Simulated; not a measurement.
A relaxed cell of Cr2C is given with its symmetry left out. It was relaxed at this level from a Materials Project cell.

These are results of an electronic-structure code, DFT PBE, scalar-relativistic, plane waves, PAW, not measurements. Cutoff 420 eV, Γ-centred mesh, Gaussian smearing, no spin polarisation.

```
Cr C
1.0
     2.82726    0.00000    0.00000
    -1.41363    2.44848    0.00000
     0.00000    0.00000    4.25924
Cr C
2 1
Direct
  0.66667 0.33333 0.24817
  0.33333 0.66667 0.75183
  0.00000 0.00000 0.50000
```

Formation energies are uncorrected and refer to the elements' standard structures at the same level.

(1) Find its symmetry and describe it.

(2) How far does it lie from the elements in energy?

(3) Is it a metal?

## Answers

(1) P-3m1 (No. 164), the anti-cadmium iodide type. Conventional cell: a = 2.827 Å, c = 4.259 Å. Cr is surrounded by 3 C at 1.95 Å and 12 Cr at 2.67–2.83 Å; C is surrounded by 6 Cr at 1.95 Å.

(2) −0.05 eV/atom. A negative formation energy is needed for stability but isn't enough: competing phases decide.

(3) Yes, bands cross the Fermi level on the 18×18×12 mesh.

The last run used an 18×18×12 mesh (in the run's order of axes) for its 3-atom cell and Gaussian smearing of 0.10 eV. The reference form of C is held partly by dispersion forces, which this level lacks. Trial moments died out on the coarse mesh, so the last step has no spin; another magnetic start might hold. Symmetry constrained the relaxation, so the result can be a saddle point.

Wall time of the runs with 3 atoms in the input, where recorded: PBE single point, 7 s; PBE cell relaxation, 2.6 min. They ran on one thread of AMD EPYC (Zen 3). Launch command: `dft run input.yaml --threads 1 --pin off --max-ram 2560MiB --backend cpu --events-out ev --progress --plain --runs-dir out`. Each time covers all that its run computed. The hosts were shared with other jobs. The program was a development build.
